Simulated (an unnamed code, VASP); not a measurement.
## Al2O3 (R-3c): VASP beside the unnamed code

One calculation is typed for both programs; each brings its own data sets. How far apart do they land? The cell is taken from a series of runs on this material, whose earlier steps may have relaxed, scaled, displaced or heated it; both programs get it as it stands.

Main program and level: unnamed code; plane waves, with VASP 6.6.1 beside it; PBEsol.

## (1) Set-up

The cell holds 80 atoms: 32 Al and 48 O. Its edges and angles: a = 10.278 Å, b = 10.278 Å, c = 10.278 Å, α = 55.3°, β = 55.3°, γ = 55.3°.

## (2) VASP: single point, PBEsol

A single point takes one fixed geometry, so differences don't come from the geometry; what else differs is listed under the comparison.

Lines of VASP's logs that name or quote its potential files are left out.

INCAR

```
SYSTEM = Al2O3
PREC = Accurate
ENCUT = 520
EDIFF = 1E-06
NELM = 120
ISMEAR = -1
SIGMA = 0.01
LREAL = Auto
ALGO = Normal
GGA = PS
NBANDS = 248
LORBIT = 11
LWAVE = .FALSE.
LCHARG = .FALSE.
ISIF = 2
LASPH = .TRUE.
GGA_COMPAT = .FALSE.
EFERMI = MIDGAP
NCORE = 2
```

POSCAR

```
Al2O3
1.0
    4.7733053288      2.7558691165      8.6752450671
   -4.7733053288      2.7558691165      8.6752450671
    0.0000000000     -5.5117382330      8.6752450671
Al O
32 48
Direct
    0.3239800000      0.3239800000      0.3239800000
    0.4260200000      0.4260200000      0.4260200000
    0.0739800000      0.0739800000      0.0739800000
    0.1760200000      0.1760200000      0.1760200000
    0.3239800000      0.3239800000      0.8239800000
    0.4260200000      0.4260200000      0.9260200000
    0.0739800000      0.0739800000      0.5739800000
    0.1760200000      0.1760200000      0.6760200000
    0.3239800000      0.8239800000      0.3239800000
    0.4260200000      0.9260200000      0.4260200000
    0.0739800000      0.5739800000      0.0739800000
    0.1760200000      0.6760200000      0.1760200000
    0.3239800000      0.8239800000      0.8239800000
    0.4260200000      0.9260200000      0.9260200000
    0.0739800000      0.5739800000      0.5739800000
    0.1760200000      0.6760200000      0.6760200000
    0.8239800000      0.3239800000      0.3239800000
    0.9260200000      0.4260200000      0.4260200000
    0.5739800000      0.0739800000      0.0739800000
    0.6760200000      0.1760200000      0.1760200000
    0.8239800000      0.3239800000      0.8239800000
    0.9260200000      0.4260200000      0.9260200000
    0.5739800000      0.0739800000      0.5739800000
    0.6760200000      0.1760200000      0.6760200000
    0.8239800000      0.8239800000      0.3239800000
    0.9260200000      0.9260200000      0.4260200000
    0.5739800000      0.5739800000      0.0739800000
    0.6760200000      0.6760200000      0.1760200000
    0.8239800000      0.8239800000      0.8239800000
    0.9260200000      0.9260200000      0.9260200000
    0.5739800000      0.5739800000      0.5739800000
    0.6760200000      0.6760200000      0.6760200000
    0.2220800000      0.0279200000      0.3750000000
    0.4720800000      0.1250000000      0.2779200000
    0.0279200000      0.3750000000      0.2220800000
    0.3750000000      0.2220800000      0.0279200000
    0.1250000000      0.2779200000      0.4720800000
    0.2779200000      0.4720800000      0.1250000000
    0.2220800000      0.0279200000      0.8750000000
    0.4720800000      0.1250000000      0.7779200000
    0.0279200000      0.3750000000      0.7220800000
    0.3750000000      0.2220800000      0.5279200000
    0.1250000000      0.2779200000      0.9720800000
    0.2779200000      0.4720800000      0.6250000000
    0.2220800000      0.5279200000      0.3750000000
    0.4720800000      0.6250000000      0.2779200000
    0.0279200000      0.8750000000      0.2220800000
    0.3750000000      0.7220800000      0.0279200000
    0.1250000000      0.7779200000      0.4720800000
    0.2779200000      0.9720800000      0.1250000000
    0.2220800000      0.5279200000      0.8750000000
    0.4720800000      0.6250000000      0.7779200000
    0.0279200000      0.8750000000      0.7220800000
    0.3750000000      0.7220800000      0.5279200000
    0.1250000000      0.7779200000      0.9720800000
    0.2779200000      0.9720800000      0.6250000000
    0.7220800000      0.0279200000      0.3750000000
    0.9720800000      0.1250000000      0.2779200000
    0.5279200000      0.3750000000      0.2220800000
    0.8750000000      0.2220800000      0.0279200000
    0.6250000000      0.2779200000      0.4720800000
    0.7779200000      0.4720800000      0.1250000000
    0.7220800000      0.0279200000      0.8750000000
    0.9720800000      0.1250000000      0.7779200000
    0.5279200000      0.3750000000      0.7220800000
    0.8750000000      0.2220800000      0.5279200000
    0.6250000000      0.2779200000      0.9720800000
    0.7779200000      0.4720800000      0.6250000000
    0.7220800000      0.5279200000      0.3750000000
    0.9720800000      0.6250000000      0.2779200000
    0.5279200000      0.8750000000      0.2220800000
    0.8750000000      0.7220800000      0.0279200000
    0.6250000000      0.7779200000      0.4720800000
    0.7779200000      0.9720800000      0.1250000000
    0.7220800000      0.5279200000      0.8750000000
    0.9720800000      0.6250000000      0.7779200000
    0.5279200000      0.8750000000      0.7220800000
    0.8750000000      0.7220800000      0.5279200000
    0.6250000000      0.7779200000      0.9720800000
    0.7779200000      0.9720800000      0.6250000000
```

KPOINTS

```
Automatic mesh
0
Gamma
1 1 1
0 0 0
```

Potentials, in the order of the species: Al and O (PBE family, release 64).

Command:

```
mpirun -np 8 vasp_gam
```

Numbers of over 12 decimals in the logs are rounded to 6 here.

The log of the run:

```text
[banner, memory and clock lines left out]
running    8 mpi-ranks, on    1 nodes
[...]
|                                                                             |
|               ----> ADVICE to this user running VASP <----                  |
|                                                                             |
|     You enforced a specific xc type in the INCAR file but a different       |
|     [... a line on the potential file left out ...]
|     I HOPE YOU KNOW WHAT YOU ARE DOING!                                     |
|                                                                             |

 LDA part: xc-table for (Slater+PW92), standard interpolation
 POSCAR, INCAR and KPOINTS ok, starting setup
[...]
entering main loop
       N       E                     dE             d eps       ncg     rms          rms(c)
DAV:   1     0.389238231694E+04    0.38924E+04   -0.22654E+05   496   0.157E+03
DAV:   2    -0.274860719245E+03   -0.41672E+04   -0.39502E+04   688   0.384E+02
DAV:   3    -0.678959002434E+03   -0.40410E+03   -0.40096E+03   600   0.124E+02
DAV:   4    -0.686987389866E+03   -0.80284E+01   -0.80079E+01   584   0.180E+01
[...]
DAV:  12    -0.628872040505E+03   -0.22415E-05   -0.84674E-05   576   0.211E-02    0.162E-02
DAV:  13    -0.628872038531E+03    0.19740E-05   -0.82053E-06   568   0.611E-03    0.335E-03
DAV:  14    -0.628872037820E+03    0.71149E-06   -0.65629E-07   360   0.192E-03
   1 F= -.62887204E+03 E0= -.62887204E+03  d E =0.000000E+00
```

Parts of OUTCAR (step 2):

```text
  FREE ENERGIE OF THE ION-ELECTRON SYSTEM (eV)
  ---------------------------------------------------
  free  energy   TOTEN  =      -628.8720378198 eV

  energy  without entropy=     -628.8720378198  energy(sigma->0) =     -628.87203782
```

The run ends at a pressure of 0.00 GPa, with forces up to 0.034 eV/Å.

## (3) the unnamed code: single point, PBEsol

The unnamed code runs on its PAW soft_1 files.

The same cell, functional, mesh and smearing now go to the unnamed code.

input.yaml

```yaml
crystal:
  lattice:
    - [4.7733053288, 2.7558691165, 8.6752450671]
    - [-4.7733053288, 2.7558691165, 8.6752450671]
    - [0.0, -5.511738233, 8.6752450671]
  atoms:
    - { symbol: Al, position: [0.3239765988, 0.3239765988, 0.3239765988] }
    - { symbol: Al, position: [0.4260234012, 0.4260234012, 0.4260234012] }
    - { symbol: Al, position: [0.0739765988, 0.0739765988, 0.0739765988] }
    - { symbol: Al, position: [0.1760234012, 0.1760234012, 0.1760234012] }
    - { symbol: O, position: [0.2220841527, 0.0279158473, 0.375] }
    - { symbol: O, position: [0.4720841527, 0.125, 0.2779158473] }
    - { symbol: O, position: [0.0279158473, 0.375, 0.2220841527] }
    - { symbol: O, position: [0.375, 0.2220841527, 0.0279158473] }
    - { symbol: O, position: [0.125, 0.2779158473, 0.4720841527] }
    - { symbol: O, position: [0.2779158473, 0.4720841527, 0.125] }
    - { symbol: Al, position: [0.3239765988, 0.3239765988, 0.8239765989] }
    - { symbol: Al, position: [0.4260234012, 0.4260234012, 0.9260234012] }
    - { symbol: Al, position: [0.0739765988, 0.0739765988, 0.5739765988] }
    - { symbol: Al, position: [0.1760234012, 0.1760234012, 0.6760234012] }
    - { symbol: O, position: [0.2220841527, 0.0279158473, 0.875] }
    - { symbol: O, position: [0.4720841527, 0.125, 0.7779158473] }
    - { symbol: O, position: [0.0279158473, 0.375, 0.7220841527] }
    - { symbol: O, position: [0.375, 0.2220841527, 0.5279158473] }
    - { symbol: O, position: [0.125, 0.2779158473, 0.9720841527] }
    - { symbol: O, position: [0.2779158473, 0.4720841527, 0.625] }
    - { symbol: Al, position: [0.3239765988, 0.8239765989, 0.3239765988] }
    - { symbol: Al, position: [0.4260234012, 0.9260234012, 0.4260234012] }
    - { symbol: Al, position: [0.0739765988, 0.5739765988, 0.0739765988] }
    - { symbol: Al, position: [0.1760234012, 0.6760234012, 0.1760234012] }
    - { symbol: O, position: [0.2220841527, 0.5279158473, 0.375] }
    - { symbol: O, position: [0.4720841527, 0.625, 0.2779158473] }
    - { symbol: O, position: [0.0279158473, 0.875, 0.2220841527] }
    - { symbol: O, position: [0.375, 0.7220841527, 0.0279158473] }
    - { symbol: O, position: [0.125, 0.7779158473, 0.4720841527] }
    - { symbol: O, position: [0.2779158473, 0.9720841527, 0.125] }
    - { symbol: Al, position: [0.3239765988, 0.8239765989, 0.8239765989] }
    - { symbol: Al, position: [0.4260234012, 0.9260234012, 0.9260234012] }
    - { symbol: Al, position: [0.0739765988, 0.5739765988, 0.5739765988] }
    - { symbol: Al, position: [0.1760234012, 0.6760234012, 0.6760234012] }
    - { symbol: O, position: [0.2220841527, 0.5279158473, 0.875] }
    - { symbol: O, position: [0.4720841527, 0.625, 0.7779158473] }
    - { symbol: O, position: [0.0279158473, 0.875, 0.7220841527] }
    - { symbol: O, position: [0.375, 0.7220841527, 0.5279158473] }
    - { symbol: O, position: [0.125, 0.7779158473, 0.9720841527] }
    - { symbol: O, position: [0.2779158473, 0.9720841527, 0.625] }
    - { symbol: Al, position: [0.8239765989, 0.3239765988, 0.3239765988] }
    - { symbol: Al, position: [0.9260234012, 0.4260234012, 0.4260234012] }
    - { symbol: Al, position: [0.5739765988, 0.0739765988, 0.0739765988] }
    - { symbol: Al, position: [0.6760234012, 0.1760234012, 0.1760234012] }
    - { symbol: O, position: [0.7220841527, 0.0279158473, 0.375] }
    - { symbol: O, position: [0.9720841527, 0.125, 0.2779158473] }
    - { symbol: O, position: [0.5279158473, 0.375, 0.2220841527] }
    - { symbol: O, position: [0.875, 0.2220841527, 0.0279158473] }
    - { symbol: O, position: [0.625, 0.2779158473, 0.4720841527] }
    - { symbol: O, position: [0.7779158473, 0.4720841527, 0.125] }
    - { symbol: Al, position: [0.8239765989, 0.3239765988, 0.8239765989] }
    - { symbol: Al, position: [0.9260234012, 0.4260234012, 0.9260234012] }
    - { symbol: Al, position: [0.5739765988, 0.0739765988, 0.5739765988] }
    - { symbol: Al, position: [0.6760234012, 0.1760234012, 0.6760234012] }
    - { symbol: O, position: [0.7220841527, 0.0279158473, 0.875] }
    - { symbol: O, position: [0.9720841527, 0.125, 0.7779158473] }
    - { symbol: O, position: [0.5279158473, 0.375, 0.7220841527] }
    - { symbol: O, position: [0.875, 0.2220841527, 0.5279158473] }
    - { symbol: O, position: [0.625, 0.2779158473, 0.9720841527] }
    - { symbol: O, position: [0.7779158473, 0.4720841527, 0.625] }
    - { symbol: Al, position: [0.8239765989, 0.8239765989, 0.3239765988] }
    - { symbol: Al, position: [0.9260234012, 0.9260234012, 0.4260234012] }
    - { symbol: Al, position: [0.5739765988, 0.5739765988, 0.0739765988] }
    - { symbol: Al, position: [0.6760234012, 0.6760234012, 0.1760234012] }
    - { symbol: O, position: [0.7220841527, 0.5279158473, 0.375] }
    - { symbol: O, position: [0.9720841527, 0.625, 0.2779158473] }
    - { symbol: O, position: [0.5279158473, 0.875, 0.2220841527] }
    - { symbol: O, position: [0.875, 0.7220841527, 0.0279158473] }
    - { symbol: O, position: [0.625, 0.7779158473, 0.4720841527] }
    - { symbol: O, position: [0.7779158473, 0.9720841527, 0.125] }
    - { symbol: Al, position: [0.8239765989, 0.8239765989, 0.8239765989] }
    - { symbol: Al, position: [0.9260234012, 0.9260234012, 0.9260234012] }
    - { symbol: Al, position: [0.5739765988, 0.5739765988, 0.5739765988] }
    - { symbol: Al, position: [0.6760234012, 0.6760234012, 0.6760234012] }
    - { symbol: O, position: [0.7220841527, 0.5279158473, 0.875] }
    - { symbol: O, position: [0.9720841527, 0.625, 0.7779158473] }
    - { symbol: O, position: [0.5279158473, 0.875, 0.7220841527] }
    - { symbol: O, position: [0.875, 0.7220841527, 0.5279158473] }
    - { symbol: O, position: [0.625, 0.7779158473, 0.9720841527] }
    - { symbol: O, position: [0.7779158473, 0.9720841527, 0.625] }
basis:
  ecutwfc: 420
  xc_grid: 2
hamiltonian:
  xc: pbesol
  pseudopotentials: { kind: paw, paw: { folder: soft_1 }, xc_functional: pbe }
kpoints:
  mp_grid: { grid: [1, 1, 1] }
scf:
  occupations: { method: fermi_dirac, width: 0.01 }
  max_iter: 100
  lower_state_search: "off"
checkpoint:
  write: "../pristine.sampling_gamma.run"
  compress: false
  write_wavefunctions: false
  write_every: 100000
```

Command:

```
dft run input.yaml --threads 32 --pin off --max-ram 84787MiB --backend cuda --events-out ev --progress --plain --runs-dir out --max-vram 78GiB
```

The log of the run:

```text
Engine: dft, aarch64-unknown-linux-gnu
Pseudopotentials: kind: paw
Pseudopotential: Al, paw, valence charge 3, recommended cutoff 420 eV (normal), soft_1/Al.paw
Pseudopotential: O, paw, valence charge 6, recommended cutoff 420 eV (normal), soft_1/O.paw
Functional definition: PBEsol
  exchange = pbesol_x
  correlation = pbesol_c
device memory: the entry about to start is reckoned to put 3.4 GiB on a device that reports 173.3 GiB free (of which the cap on the GPU budget leaves the run 78.0 GiB)
GPU FFT provider: cuFFT
GPU libraries: cuBLAS 13.8.1, cuFFT 12.4.0, cuSOLVER 12.3.2
GPU matrix products: emulated (plane waves: as basis.precision tells), large ones in fixed point in workspaces of 1.00 GiB
Crystal: 80 atoms, lattice volume = 684.717 Å³
Basis set: ecut = 420 eV, 13355 PW (Γ), exchange–correlation on 144×144×144 points (8 copies of the dense FFT grid, shifted against one another)
Bands: 272, of which v1, the nominal top of the filled ones, is band 192 counted from 1 (191 counted from 0)
Symmetry: 96 space group operations
Space group: R-3c (ITA 167), of the structure as read, at distance tolerance 8.8e-5 Å
k-points: 1
Non-local potential: Al, projectors of the file, l = 0: 2, l = 1: 2, l = 2: 1
Non-local potential: O, projectors of the file, l = 0: 2, l = 1: 2, l = 2: 1
PAW form: soft (Blöchl's): semilocal exchange-correlation on the pseudo side does not see the compensation charge
PAW frozen core: Al, regenerated for the run's functional, and the local potential with it (the file was generated under x = pbe(κ = 0.804, μ = 0.219515), c = pbe(β = 0.066725))
PAW frozen core: O, regenerated for the run's functional, and the local potential with it (the file was generated under x = pbe(κ = 0.804, μ = 0.219515), c = pbe(β = 0.066725))
PAW one-centre angular grid: Al, 110 points (default); XC on 64 Gauss nodes
PAW one-centre angular grid: O, 110 points (default); XC on 64 Gauss nodes
Initial density: superposition of atomic densities (chi_scale 0.1, normalization cell, long waves kept (reshape's long-wave potential 0.00 eV rms))
Initial wavefunctions: pseudopotential atomic-orbital guess
GPU buffer pool allocated for 373248 grid points (all kernels)
GPU transforms: local potential and band sums: pruned to the plane-wave sphere, on 72×72×72
Functional: x = pbesol(κ = 0.804, μ = 0.123457), c = pbesol(β = 0.046)
SCF iter   1: F=—  HF=-43856.643805 eV  |Δ(HF+E_count)|=         —  Δρ=1.18e-1  dr2=9.08e1  Hψ=1155
preconditioner: auto → Resta (q_TF=auto, 2.478 Å⁻¹)  ε∞=3.3  [insulator: Δε(μ)=7.013 eV  Ē_g=18.256 eV  σ=0.010 eV  W_gap=1.00  n_scr=174 (ndim 8)  ℏωp=27.8 eV  f_vac=0.000  D(μ)=0.00/eV (n_scr^D=0)  ε∞_Penn≈3.3]
SCF iter   2: F=—  HF=-43832.208324 eV  |Δ(HF+E_count)|=    2.44e1  Δρ=4.16e-2  dr2=5.90e0  Hψ=508
SCF iter   3: F=—  HF=-43830.959275 eV  |Δ(HF+E_count)|=    1.25e0  Δρ=2.06e-2  dr2=1.65e0  Hψ=199
SCF iter   4: F=—  HF=-43830.687259 eV  |Δ(HF+E_count)|=   2.72e-1  Δρ=1.36e-3  dr2=6.86e-3  Hψ=386
SCF iter   5: F=—  HF=-43830.694372 eV  |Δ(HF+E_count)|=   7.11e-3  Δρ=1.60e-4  dr2=1.94e-4  Hψ=343
automatic band count: iteration 5 solves 222 bands in place of 272: the levels show a gap, and the empty bands left out lie too high to hold charge; the band table lists the bands solved (type scf.n_extra_bands for more)
SCF iter   6: F=—  HF=-43830.694541 eV  |Δ(HF+E_count)|=   1.68e-4  Δρ=4.06e-5  dr2=1.22e-5  Hψ=367
SCF iter   7: F=—  HF=-43830.696223 eV  |Δ(HF+E_count)|=   1.68e-3  Δρ=4.50e-6  dr2=9.82e-8  Hψ=762
SCF iter   8: F=-43830.696223 eV  HF=-43830.696223 eV  |Δ(HF+E_count)|=   3.50e-8  Δρ=5.09e-7  dr2=1.26e-9  Hψ=680
SCF 1 converged in 8 iterations: F = -43830.696223 eV  dr2 = 1.26e-9
  greatest PAW one-centre occupation: 0.855 electrons in one spin orbital (limit 2), on the O atom at site 79 (counted from 0), in its partial waves of l = 0
SCF converged after 8 iterations
Free energy (F): -43830.696223 eV
Harris-Foulkes:  -43830.696223 eV  (|F-HF|=5.53e-10)
Internal energy: -43830.696223 eV  (E = F + TS)
E sigma→0 (E₀):  -43830.696223 eV
Fermi energy:    10.530725 eV
--- Per-component energies (eV) ---
  E_band       = 453.936883
  E_kinetic    = 9091.727026
  E_local      = -15696.789341  (includes V_loc(G=0)·N_el)
  E_nonlocal   = 2827.093250
  E_hartree    = 5935.859706
  E_xc         = -4679.294570
  E_vxc        = -5413.574813  (∫ρ·V_xc dr)
  E_paw        = -22179.349548  (= ΣΔE_a)
  E_vpaw       = -2226.277496  (= ΣTr[D̂ρ^β])
  E_aug_tail   = 0.038101  (compensation charges beyond the density's cutoff)
  E_ewald      = -19132.287117
  E_core_change = 2.306270  (= ΣΔE_core)
  E_smearing   = -0.000000  (= −TS)
  E_closure    = 0.000000  (closes the sum)
  Σ components = -43830.696223   (vs F -43830.696223, Δ=0.00e0)
```

Elapsed: 0.94 s, on 1 × NVIDIA GB200 (shared by up to 2 runs) with 32 threads of Arm Neoverse V2, shared host; peak memory 1 GiB.

## (4) Differences

Known differences besides the potentials themselves: the cutoff is 420 eV in the unnamed code and 520 eV in VASP (PREC = Accurate, projectors in real space); the unnamed code makes its cores anew for this functional, VASP keeps those of its PBE data sets. Total energies have different zeros and are not compared.

The two programs side by side:

```
              quantity  unnamed  VASP  difference
gap on the k mesh (eV)   6.035  6.041      -0.006
```

A gap on the mesh is an upper bound, since the band edges may lie between its points.

## (5) Summary of results

```
difference in gap on the k mesh (single point, PBEsol) : -0.0064 eV
```

The difference in gap on the k mesh is -0.0064 eV (single point, PBEsol), within the 0.08 eV picked in this series as the mark of a large difference. 1 further pair of this series is not shown here. Such differences can come from data sets, numerical settings and the points named under the comparisons, not from the functional's error against experiment.

[Lines on the potential files, build, host, timing and source positions are cut from VASP's logs without a mark.]

[Logs are printed without paths, hosts, clocks, repeated set-up lines and the standing remarks that a program may print on its own settings, such as how far it seeks lower states.]

[Hosts, paths, dates, database ids (printed as entryN), source tags and the programs' standing remarks are cut or masked in the printed files.]

[VASP runs that did not converge can be left out without a line of their own.]
